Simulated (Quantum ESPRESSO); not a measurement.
**CuO (Tenorite) under changes of volume**

One of the cells (10.163 Å³/atom); the others are scaled copies at fixed shape and fractional positions:

```
Cu O
1.0
     2.34465   -1.71340    0.00000
     2.34465    1.71340    0.00000
    -0.86055    0.00000    5.05944
Cu O
2 2
Direct
  0.49680 0.00320 0.50000
  0.00320 0.49680 0.00000
  0.40560 0.57140 0.75370
  0.57140 0.40560 0.25370
```

```yaml
Program: Quantum ESPRESSO 7.5
Functional: PBEsol
Potentials_or_basis: GBRV 1.5 PBEsol
Cutoff: 762 eV
Density_cutoff: 6095 eV
k_mesh: 10 × 10 × 5
Occupations: fermi-dirac, width 0.05 eV
Spin: no spin polarisation
```

| volume (Å³/atom) | energy over the lowest point (meV/atom) | pressure (GPa) | largest force (eV/Å) |
| --- | --- | --- | --- |
| 9.553 | 16.22 | 10.5 | 0.943 |
| 9.756 | 5.37 | 5.8 | 0.870 |
| 9.959 | 0.16 | 1.6 | 0.802 |
| 10.163 | 0.00 | -2.2 | 0.763 |
| 10.366 | 4.34 | -5.6 | 0.752 |
| 10.569 | 12.68 | -8.5 | 0.748 |
| 10.772 | ? | ? | ? |

What does the run at 10.772 Å³/atom give?

Energy over the lowest point 24.60 meV/atom; pressure -11.1 GPa; largest force 0.750 eV/Å.

Worked out: A Birch-Murnaghan fit of order 3 (a polynomial in V^(-2/3)) to the other rows has its minimum at 10.07 Å³/atom with B0 = V·E''(V) = 185 GPa and B' = 4.7 at fixed shape and positions, which overstates the stiffness. It gives 24.59 meV/atom at 10.772 Å³/atom, against the run's 24.60, and -dE/dV = -10.7 GPa, against -11.1.

Energies are extrapolated to zero smearing.

Caveats: the run has no spin polarisation.

Timing: 7 timed runs behind this (PBEsol single point; inputs of 4 atoms) needed 62 to 84 s of wall time each (median 81 s), on 2 MPI ranks of Arm Neoverse V2. Launch command: `OMP_NUM_THREADS=1 mpirun -n 2 pw.x -nk 2 -in pw.in > pw.out`. The hosts were shared with other jobs, which can slow a run.
